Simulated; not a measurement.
CHCl3 on the (111) surface of HfN, space group Fm-3m (No. 225) (top face towards +c; held atoms: 1, 2, 3, 4, 5, 6, 7, 8, 9, 10, 11, 12), one molecule per 35.3 Å². Starting structure (heteroatom down, lowest atom Cl over a top Hf site; the molecule's atoms stand last):

```xyz
29
Lattice="6.3878 0.0000 0.0000 -3.1939 5.5320 0.0000 0.0000 0.0000 26.9447" Properties=species:S:1:pos:R:3 pbc="T T T"
N     0.0000    1.8440    8.0000
N    -1.5970    4.6100    8.0000
N     3.1939    1.8440    8.0000
N     1.5970    4.6100    8.0000
Hf    1.5970    0.9220    9.3039
Hf    0.0000    3.6880    9.3039
Hf    4.7909    0.9220    9.3039
Hf    3.1939    3.6880    9.3039
N     1.5970    2.7660   10.6078
N     3.1939    0.0000   10.6078
N    -1.5970    2.7660   10.6078
N     0.0000    0.0000   10.6078
Hf    3.1939    1.8440   11.9642
Hf    1.5970    4.6100   11.9642
Hf    0.0000    1.8440   11.9642
Hf   -1.5970    4.6100   11.9642
N     3.1939    3.6880   13.2170
N     4.7909    0.9220   13.2170
N     0.0000    3.6880   13.2170
N     1.5970    0.9220   13.2170
Hf   -1.5970    2.7660   14.5289
Hf    0.0000    0.0000   14.5289
Hf    1.5970    2.7660   14.5289
Hf    3.1939    0.0000   14.5289
Cl   -0.0428    2.4014   20.2341
C    -1.6224    2.8924   19.5822
Cl   -1.5970    2.7660   17.8089
Cl   -2.8892    1.8287   20.2341
H    -1.8334    3.9414   19.8752
```

Computed with DFT PBE+D3(BJ), scalar-relativistic, plane waves, PAW. Cutoff 420 eV; k points 4×4×1 on the computed 29-atom cell (Γ-centred); Gaussian smearing, width 0.10 eV; no spin polarisation. A dipole correction removes the field between periodic images along c.

E_ads is per molecule, from the clean relaxed slab and the free relaxed molecule; negative means bound; no zero-point or thermal terms, forces under 0.04 eV/Å, and the free molecule is spin-polarised where open-shell. Heights count from the highest slab atom.

(1) What does it relax to?

Each end is the local minimum that its start leads to. The pieces were run without spin polarisation.

## Answers

(1) E_ads = -8.01 eV; the molecule splits into Cl + Cl + HCCl. Final structure after 47 steps:

```yaml
crystal:
  lattice:
    - [6.38781, 0.00000, 0.00000]
    - [-3.19391, 5.53201, 0.00000]
    - [0.00000, 0.00000, 26.94473]
  atoms:
    - { symbol: N, position: [0.16667, 0.33333, 0.29690] }
    - { symbol: N, position: [0.16667, 0.83333, 0.29690] }
    - { symbol: N, position: [0.66667, 0.33333, 0.29690] }
    - { symbol: N, position: [0.66667, 0.83333, 0.29690] }
    - { symbol: Hf, position: [0.33333, 0.16667, 0.34530] }
    - { symbol: Hf, position: [0.33333, 0.66667, 0.34530] }
    - { symbol: Hf, position: [0.83333, 0.16667, 0.34530] }
    - { symbol: Hf, position: [0.83333, 0.66667, 0.34530] }
    - { symbol: N, position: [0.50000, 0.50000, 0.39369] }
    - { symbol: N, position: [0.50000, 0.00000, 0.39369] }
    - { symbol: N, position: [0.00000, 0.50000, 0.39369] }
    - { symbol: N, position: [0.00000, 0.00000, 0.39369] }
    - { symbol: Hf, position: [0.66587, 0.33379, 0.44335] }
    - { symbol: Hf, position: [0.66571, 0.83346, 0.44323] }
    - { symbol: Hf, position: [0.16752, 0.33369, 0.44492] }
    - { symbol: Hf, position: [0.16659, 0.83396, 0.44329] }
    - { symbol: N, position: [0.83034, 0.66673, 0.48902] }
    - { symbol: N, position: [0.82932, 0.16105, 0.49065] }
    - { symbol: N, position: [0.33941, 0.67013, 0.49101] }
    - { symbol: N, position: [0.33402, 0.16753, 0.48931] }
    - { symbol: Hf, position: [0.99778, 0.50154, 0.53934] }
    - { symbol: Hf, position: [0.99673, 0.99391, 0.53975] }
    - { symbol: Hf, position: [0.50680, 0.49980, 0.54217] }
    - { symbol: Hf, position: [0.49515, 0.00684, 0.53806] }
    - { symbol: Cl, position: [0.32704, 0.68752, 0.60582] }
    - { symbol: C, position: [0.84394, 0.67011, 0.59272] }
    - { symbol: Cl, position: [0.83824, 0.16797, 0.60589] }
    - { symbol: Cl, position: [0.64427, 0.49492, 0.64244] }
    - { symbol: H, position: [0.98656, 0.83502, 0.61242] }
```

Wall times, where recorded: PBE+D3(BJ) cell relaxation (2 atoms), 4.2 s; PBE+D3(BJ) relaxation (3 runs, 5 to 29 atoms), 18 s to 49 min each; PBE+D3(BJ) single point (3 runs, 5 to 29 atoms), 7.4 to 78 s each. They ran on 4 threads of various Arm Neoverse and Intel Xeon processors. Launch command of the longest: `dft run input.yaml --threads 4 --pin off --max-ram 12288MiB --backend cpu --events-out ev --progress --plain --runs-dir out`. Each time covers all that its run computed. The hosts were shared, and the program was a development build.
